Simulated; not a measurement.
All numbers below come from DFT PBE, scalar-relativistic, plane waves, PAW. All cells share a 420 eV cutoff and Γ-centred k meshes spaced at most about 0.3 Å⁻¹ (about 0.25 or finer for metals, 2π included). No spin polarisation.

Each guess is relaxed in cell and atoms at zero pressure, on a coarse mesh first where it starts far from rest and then on a converged one. The steps can't lower the symmetry of the start, but it can rise. Energies are static (0 K, no zero-point motion).

This guess for Bi4Se3 isn't its lowest structure:

```cif
data_structure
_symmetry_space_group_name_H-M 'Im-3m'
_symmetry_Int_Tables_number 229
_cell_length_a 7.7081
_cell_length_b 7.7081
_cell_length_c 7.7081
_cell_angle_alpha 90.000
_cell_angle_beta 90.000
_cell_angle_gamma 90.000
_cell_volume 457.98
loop_
_atom_site_label
_atom_site_type_symbol
_atom_site_symmetry_multiplicity
_atom_site_Wyckoff_symbol
_atom_site_fract_x
_atom_site_fract_y
_atom_site_fract_z
_atom_site_occupancy
Bi1 Bi 8 c 0.25000 0.25000 0.25000 1
Se1 Se 6 b 0.50000 0.00000 0.00000 1
```

Question: What does it relax into?

Answer: Im-3m at 32.7 Å³/atom → Im-3m at 28.3 Å³/atom. Conventional cell: a = 7.345 Å. Bi has 6 Se at 3.18 Å and 6 Bi at 3.67 Å; around Se lie 8 Bi at 3.18 Å and 4 Se at 3.67 Å.

```yaml
crystal:
  lattice:
    - [-3.67268, 3.67268, 3.67268]
    - [3.67268, -3.67268, 3.67268]
    - [3.67268, 3.67268, -3.67268]
  atoms:
    - { symbol: Bi, position: [0.50000, 0.50000, 0.50000] }
    - { symbol: Bi, position: [0.00000, 0.00000, 0.50000] }
    - { symbol: Bi, position: [0.00000, 0.50000, 0.00000] }
    - { symbol: Bi, position: [0.50000, 0.00000, 0.00000] }
    - { symbol: Se, position: [0.00000, 0.50000, 0.50000] }
    - { symbol: Se, position: [0.50000, 0.00000, 0.50000] }
    - { symbol: Se, position: [0.50000, 0.50000, 0.00000] }
```

Question: Compare it with the lowest Bi4Se3 structure at this level.

Answer: It lies 0.30 eV/atom above the lowest of the 4 forms computed, a structure that the Crystallography Open Database (COD) lists. Space group R-3m (No. 166), trigonal, a = 4.314 Å, c = 41.516 Å. Bi on its first site is surrounded by 3 Se at 2.92 Å and 3 Se at 3.11 Å; around Bi on its second site lie 3 Bi at 3.04 Å; around Se on a site of symmetry -3m lie 6 Bi at 3.11 Å; Se on a site of symmetry 3m is surrounded by 3 Bi at 2.92 Å. That form has 31.9 Å³/atom and no gap on its mesh, nor has the guess's end. Counting Se atoms around Bi (those within 1.25 times the shortest such distance or 1.15 times the sum of covalent radii; the shortest distance is added where it is long for a bond; a slash parts the counts of unlike sites), the guess's end has Bi 6 from 3.2 Å and the lowest form has Bi 3 from 3.6 Å/6.

Spin–orbit coupling, which can matter for Bi, is left out. Some candidate types were left out of the draw beforehand, so a known form may be missing.
